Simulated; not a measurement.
# CuO (P1): notebook

Runs on CuO. Level: PBE. Tasks: single point.

Program: an electronic-structure code. These are calculated values, not measurements. Logs are shortened: lines on timing, memory, paths and dates and some standing lists are left out, and cuts for length are marked.

### 1 The structure

The typed cell holds 2 atoms: a = 2.993 Å, b = 2.993 Å, c = 2.993 Å, α = 60.00°, β = 60.00°, γ = 60.00°.

The cell comes from a database or a generator and needn't be the stable form of this composition.

### 2 Single point, PBE, 8.91 Å³/atom (volume scaled by 0.94)

The input, input.yaml:

```yaml
crystal:
  lattice:
    - [0.0, 2.0733527743, 2.0733527743]
    - [2.0733527743, 0.0, 2.0733527743]
    - [2.0733527743, 2.0733527743, 0.0]
  atoms:
    - { symbol: Cu, position: [0.02949772, 0.02810087, 0.90802599] }
    - { symbol: O, position: [0.47050228, 0.47189913, 0.59197401] }
kpoints:
  mp_grid: { grid: [11, 11, 11] }
scf:
  occupations: { method: fermi_dirac, width: 0.05 }
hamiltonian:
  xc: pbe
  pseudopotentials: { kind: all_electron, lapw: { basis_error: 0.0005 } }
output:
  forces: true
  stress: true
  eigenvalues: true
```

Potentials or basis: all-electron LAPW, scalar-relativistic.

Run with:

```
$ dft run input.yaml --threads 1 --pin off --max-ram 3072MiB --backend cpu --events-out ev --progress --plain --runs-dir out
```

Output:

```text
Warning: RAYON_NUM_THREADS=1 ignored (pool sized by the plan → 1); use --threads N
LAPW: plane waves up to 11.842 Å⁻¹, error target 5.0e-4 eV per atom; small_component_spin mean_spin; O in spheres of 0.825 Å, 8 of its electrons in bands, Dirac shells []; Cu in spheres of 1.018 Å, 19 of its electrons in bands, Dirac shells [] (how accurate: hamiltonian.pseudopotentials.lapw.basis_error, Limitations)
Engine: dft, x86_64-unknown-linux-gnu
Pseudopotentials: kind: all_electron
Pseudopotential: Cu, LAPW, valence charge 19, lapw/all_electron/scalar/gaussian/Cu, Koelling and Harmon's equation, gaussian nucleus
Pseudopotential: O, LAPW, valence charge 8, lapw/all_electron/scalar/gaussian/O, Koelling and Harmon's equation, gaussian nucleus
Functional definition: PBE
  parameter kappa = 0.804
  parameter beta = 0.06672455060314922
  exchange = pbe_x(kappa = kappa, mu = beta*pi^2/3)
  correlation = pbe_c(beta = beta)
Crystal: 2 atoms, lattice volume = 17.826 Å³
Basis set: ecut = 534.2741472293804 eV, 531 PW (Γ), exchange–correlation at level 2
Bands: 18, of which v1, the nominal top of the filled ones, is band 14 counted from 1 (13 counted from 0)
Symmetry: 1 space group operations
Space group: P1 (ITA 1), of the structure as read, at distance tolerance 2.6e-5 Å
k-points: 666 of 1331 (time reversal used)
Non-local potential: Cu, projectors of the file, none
Non-local potential: O, projectors of the file, none
Initial density: superposition of atomic densities (chi_scale 0.1, normalization cell, long waves kept (reshape's long-wave potential 0.00 eV rms))
Initial wavefunctions: plane waves of lowest kinetic energy (no species holds an atomic orbital)
Functional: x = pbe(κ = 0.804, μ = 0.2195149727645171), c = pbe(β = 0.06672455060314922)
iter 1 solved again at ethr=2.35e-2 eV; its pass at ethr=1.00e-1 eV (dr2=6.33e0 eV) is discarded
SCF iter   1: F=—  HF=-47083.392786 eV  |F-HF|=—  |Δ(HF+E_count)|=         —  Δρ=1.80e-1  dr2=6.33e0  ethr=2.35e-2  ⟨swp⟩=2.0  Hψ=77654  notcnv=0
preconditioner: auto → none  [metal: Δε(μ)=0.002 eV  Ē_g=15.280 eV  σ=0.050 eV  W_gap=0.01  n_scr=8 (ndim 8)  ℏωp=36.3 eV  f_vac=0.000  D(μ)=3.31/eV (n_scr^D=58)  sad-step TF]
SCF iter   2: F=—  HF=-47082.518476 eV  |F-HF|=—  |Δ(HF+E_count)|=   8.74e-1  Δρ=7.88e-2  dr2=8.18e-1  ethr=2.35e-2  ⟨swp⟩=2.4  Hψ=35653  notcnv=0
SCF iter   3: F=—  HF=-47080.455339 eV  |F-HF|=—  |Δ(HF+E_count)|=    2.06e0  Δρ=2.91e-2  dr2=1.71e-1  ethr=3.03e-3  ⟨swp⟩=3.0  Hψ=37354  notcnv=0
iter 4 solved again at ethr=1.05e-5 eV; its pass at ethr=6.32e-4 eV (dr2=2.85e-3 eV) is discarded
SCF iter   4: F=—  HF=-47080.419674 eV  |F-HF|=—  |Δ(HF+E_count)|=         —  Δρ=7.03e-3  dr2=2.84e-3  ethr=1.05e-5  ⟨swp⟩=2.0  Hψ=59840  notcnv=0
the basis was enlarged: its passes take 485.5 KiB over the memory plan, 1 of 1 planned eigensolver slots
SCF iter   5: F=—  HF=-47080.408722 eV  |F-HF|=—  |Δ(HF+E_count)|=   1.10e-2  Δρ=1.43e-3  dr2=1.21e-4  ethr=1.05e-5  ⟨swp⟩=2.2  Hψ=33366  notcnv=0
SCF iter   6: F=—  HF=-47080.408707 eV  |F-HF|=—  |Δ(HF+E_count)|=   1.53e-5  Δρ=2.80e-4  dr2=6.08e-6  ethr=4.49e-7  ⟨swp⟩=2.0  Hψ=33212  notcnv=0
SCF iter   7: F=—  HF=-47080.408715 eV  |F-HF|=—  |Δ(HF+E_count)|=   8.39e-6  Δρ=4.54e-5  dr2=2.02e-7  ethr=2.25e-8  ⟨swp⟩=2.9  Hψ=33958  notcnv=0
SCF iter   8: F=-47080.408715 eV  HF=-47080.408715 eV  |F-HF|=1.79e-8  |Δ(HF+E_count)|=   1.85e-7  Δρ=8.34e-6  dr2=1.18e-8  ethr=7.48e-10  ⟨swp⟩=3.0  Hψ=34750  notcnv=0
SCF 1 converged in 8 iterations: F = -47080.408715 eV  dr2 = 1.18e-8
SCF converged after 8 iterations
Free energy (F): -47080.408715 eV
Harris-Foulkes:  -47080.408715 eV  (|F-HF|=1.79e-8)
Internal energy: -47080.390080 eV  (E = F + TS)
E sigma→0 (E₀):  -47080.399398 eV
Entropy (-TS):   -0.018635 eV (-9.318 meV/atom)
Fermi energy:    14.409381 eV
--- Per-component energies (eV) ---
  E_band       = -1355.768870
  E_kinetic    = 47862.286167
  E_xc         = -2074.068547
  E_electrostatic = -92868.607700  (all electrons and nuclei)
  E_smearing   = -0.018635  (= −TS)
  E_closure    = 0.000000  (closes the sum)
  E_atoms      = -47071.435960  (free atoms, spherical and without spin; not in F)
  Σ components = -47080.408715   (vs F -47080.408715, Δ=0.00e0)
  Basis errors (estimates in eV, not in F): energy 2.5e-4 per atom: plane waves 2.2e-4 (1.3e-4 summed), levels above the bands 3.5e-155, relativity 5.0e-8, radial functions 2.1e-5, core shells 3.5e-8; eigenvalues (radial functions only) 8.5e-6; not estimated: angular momenta, meshes, grids; target (lapw.basis_error) 5.0e-4; muffin-tin radii O 0.825 Å, Cu 1.018 Å
--- Forces (eV/Å), atoms counted from 1 ---
  atom   1  Cu     0.93287240     0.86031896    -0.63886567
  atom   2  O     -0.93285094    -0.86029814     0.63884713
  max |Σ_I F_I| component: 2.15e-5 eV/Å
--- Stress (GPa, compression-positive) ---
       36.831426      -6.730060       5.718758
       -6.730060      35.728729       5.447426
        5.718758       5.447426      32.209948
  P = ⅓ Tr σ = 34.9234 GPa (349.234 kbar)
--- Band table (eV; the first three rows and the last of 666) ---
  k-point 0: bands = ["-492.0115", "-98.0174", "-55.4562", "-55.4357", "-55.3056", "-5.9337", "9.4342", "9.4902", "10.1567", "11.6886", "11.7265", "13.8014", "14.1365", "14.1736", "16.1060", "31.5601", "32.9520", "33.0648"]
  k-point 1: bands = ["-492.0115", "-98.0173", "-55.4564", "-55.4360", "-55.3072", "-5.8417", "9.3226", "9.3787", "9.8642", "11.7338", "11.7667", "13.4241", "14.2694", "14.3053", "16.8074", "29.9794", "32.7126", "32.8188"]
  k-point 2: bands = ["-492.0115", "-98.0169", "-55.4571", "-55.4366", "-55.3115", "-5.5850", "9.0233", "9.0535", "9.1326", "11.8610", "11.8850", "13.0175", "14.6029", "14.6342", "18.1047", "27.7597", "31.7462", "31.8235"]
  k-point 665: bands = ["-492.0115", "-98.0156", "-55.4732", "-55.4437", "-55.3107", "-4.5572", "6.3530", "8.7653", "9.7455", "12.0393", "12.1474", "12.7446", "13.9853", "14.6296", "21.5051", "23.9117", "28.2041", "30.7063"]
```

Wall time 2.5 min (1 thread of AMD EPYC 7R43 (Zen 3), shared host); peak memory 1.4 GiB.

What came out:

```
Free energy            : -47080.4087 eV
Pressure               : 34.9 GPa
Largest force          : 1.421 eV/Å
Band gap on the k mesh : none (metal or under the smearing width)
```

Caveat: an odd number of electrons without spin polarisation forces a metal; a magnetic or distorted state may lie lower; the run has no spin polarisation; semilocal functionals often make such compounds metallic where correlation or magnetic order opens a gap, which also shifts bond lengths.

### 3 Single point, PBE, 9.10 Å³/atom (volume scaled by 0.96)

Changes to input.yaml since step 2:

```diff
@@ -2,5 +2,5 @@
   lattice:
-    - [0.0, 2.0733527743, 2.0733527743]
-    - [2.0733527743, 0.0, 2.0733527743]
-    - [2.0733527743, 2.0733527743, 0.0]
+    - [0.0, 2.0879543312, 2.0879543312]
+    - [2.0879543312, 0.0, 2.0879543312]
+    - [2.0879543312, 2.0879543312, 0.0]
   atoms:
```

Potentials or basis: all-electron LAPW, scalar-relativistic.

Run with:

```
$ dft run input.yaml --threads 1 --pin off --max-ram 3072MiB --backend cpu --events-out ev --progress --plain --runs-dir out
```

Wall time 2.6 min (1 thread of AMD EPYC 7R43 (Zen 3), shared host); peak memory 1.4 GiB.

Results (log left out):

* Free energy: -47080.4841 eV
* Pressure: 28.8 GPa
* Largest force: 1.245 eV/Å
* Band gap on the k mesh: none (metal or under the smearing width)

Caveat: an odd number of electrons without spin polarisation forces a metal; a magnetic or distorted state may lie lower; the run has no spin polarisation; semilocal functionals often make such compounds metallic where correlation or magnetic order opens a gap, which also shifts bond lengths.

### 4 Single point, PBE, 9.29 Å³/atom (volume scaled by 0.98)

Changes to input.yaml since step 3:

```diff
@@ -2,5 +2,5 @@
   lattice:
-    - [0.0, 2.0879543312, 2.0879543312]
-    - [2.0879543312, 0.0, 2.0879543312]
-    - [2.0879543312, 2.0879543312, 0.0]
+    - [0.0, 2.1023544713, 2.1023544713]
+    - [2.1023544713, 0.0, 2.1023544713]
+    - [2.1023544713, 2.1023544713, 0.0]
   atoms:
```

Run with:

```
$ dft run input.yaml --threads 1 --pin off --max-ram 3072MiB --backend cpu --events-out ev --progress --plain --runs-dir out
```

It took 2.7 min on 1 thread of AMD EPYC 7R43 (Zen 3), shared host; peak memory 1.4 GiB.

Results (log left out):

```yaml
Free_energy: -47080.5457 eV
Pressure: 23.4 GPa
Largest_force: 1.081 eV/Å
Band_gap_on_the_k_mesh: none (metal or under the smearing width)
```

Caveat: an odd number of electrons without spin polarisation forces a metal; a magnetic or distorted state may lie lower; the run has no spin polarisation; semilocal functionals often make such compounds metallic where correlation or magnetic order opens a gap, which also shifts bond lengths.

### 5 Single point, PBE, 9.48 Å³/atom

Changes to input.yaml since step 4:

```diff
@@ -2,5 +2,5 @@
   lattice:
-    - [0.0, 2.1023544713, 2.1023544713]
-    - [2.1023544713, 0.0, 2.1023544713]
-    - [2.1023544713, 2.1023544713, 0.0]
+    - [0.0, 2.11656, 2.11656]
+    - [2.11656, 0.0, 2.11656]
+    - [2.11656, 2.11656, 0.0]
   atoms:
```

Run with:

```
$ dft run input.yaml --threads 1 --pin off --max-ram 3072MiB --backend cpu --events-out ev --progress --plain --runs-dir out
```

Wall time 2.5 min (1 thread of AMD EPYC 7R43 (Zen 3), shared host); peak memory 1.4 GiB.

It converged, with:

| Quantity | Value |
| --- | --- |
| Free energy | -47080.5951 eV |
| Pressure | 18.4 GPa |
| Largest force | 0.930 eV/Å |
| Band gap on the k mesh | none (metal or under the smearing width) |

Caveat: an odd number of electrons without spin polarisation forces a metal; a magnetic or distorted state may lie lower; the run has no spin polarisation; semilocal functionals often make such compounds metallic where correlation or magnetic order opens a gap, which also shifts bond lengths.

### 6 Single point, PBE, 9.67 Å³/atom (volume scaled by 1.02)

Changes to input.yaml since step 5:

```diff
@@ -2,5 +2,5 @@
   lattice:
-    - [0.0, 2.11656, 2.11656]
-    - [2.11656, 0.0, 2.11656]
-    - [2.11656, 2.11656, 0.0]
+    - [0.0, 2.1305773621, 2.1305773621]
+    - [2.1305773621, 0.0, 2.1305773621]
+    - [2.1305773621, 2.1305773621, 0.0]
   atoms:
```

Potentials or basis: all-electron LAPW, scalar-relativistic.

Run with:

```
$ dft run input.yaml --threads 1 --pin off --max-ram 3072MiB --backend cpu --events-out ev --progress --plain --runs-dir out
```

Run time: 2.7 min. Hardware: 1 thread of AMD EPYC 7R43 (Zen 3), shared host; peak memory 1.4 GiB.

It converged, with:

| Item | Value |
| --- | --- |
| Free energy | -47080.6333 eV |
| Pressure | 14.0 GPa |
| Largest force | 0.790 eV/Å |
| Band gap on the k mesh | none (metal or under the smearing width) |

Caveat: an odd number of electrons without spin polarisation forces a metal; a magnetic or distorted state may lie lower; the run has no spin polarisation; semilocal functionals often make such compounds metallic where correlation or magnetic order opens a gap, which also shifts bond lengths.

### 7 Single point, PBE, 9.86 Å³/atom (volume scaled by 1.04)

Changes to input.yaml since step 6:

```diff
@@ -2,5 +2,5 @@
   lattice:
-    - [0.0, 2.1305773621, 2.1305773621]
-    - [2.1305773621, 0.0, 2.1305773621]
-    - [2.1305773621, 2.1305773621, 0.0]
+    - [0.0, 2.1444126677, 2.1444126677]
+    - [2.1444126677, 0.0, 2.1444126677]
+    - [2.1444126677, 2.1444126677, 0.0]
   atoms:
```

Run with:

```
$ dft run input.yaml --threads 1 --pin off --max-ram 3072MiB --backend cpu --events-out ev --progress --plain --runs-dir out
```

Run time: 2.5 min. Hardware: 1 thread of AMD EPYC 7R43 (Zen 3), shared host; peak memory 1.4 GiB.

The run converged. Its results:

| Item | Value |
| --- | --- |
| Free energy | -47080.6616 eV |
| Pressure | 10.0 GPa |
| Largest force | 0.659 eV/Å |
| Band gap on the k mesh | none (metal or under the smearing width) |

Caveat: an odd number of electrons without spin polarisation forces a metal; a magnetic or distorted state may lie lower; the run has no spin polarisation; semilocal functionals often make such compounds metallic where correlation or magnetic order opens a gap, which also shifts bond lengths.

### 8 Single point, PBE, 10.05 Å³/atom (volume scaled by 1.06)

Changes to input.yaml since step 7:

```diff
@@ -2,5 +2,5 @@
   lattice:
-    - [0.0, 2.1444126677, 2.1444126677]
-    - [2.1444126677, 0.0, 2.1444126677]
-    - [2.1444126677, 2.1444126677, 0.0]
+    - [0.0, 2.1580717154, 2.1580717154]
+    - [2.1580717154, 0.0, 2.1580717154]
+    - [2.1580717154, 2.1580717154, 0.0]
   atoms:
```

Run with:

```
$ dft run input.yaml --threads 1 --pin off --max-ram 3072MiB --backend cpu --events-out ev --progress --plain --runs-dir out
```

Wall time 3.2 min (1 thread of AMD EPYC 7R43 (Zen 3), shared host); peak memory 1.4 GiB.

The run converged. Its results:

```
Free energy            : -47080.6809 eV
Pressure               : 6.4 GPa
Largest force          : 0.539 eV/Å
Band gap on the k mesh : none (metal or under the smearing width)
```

Caveat: an odd number of electrons without spin polarisation forces a metal; a magnetic or distorted state may lie lower; the run has no spin polarisation; semilocal functionals often make such compounds metallic where correlation or magnetic order opens a gap, which also shifts bond lengths.
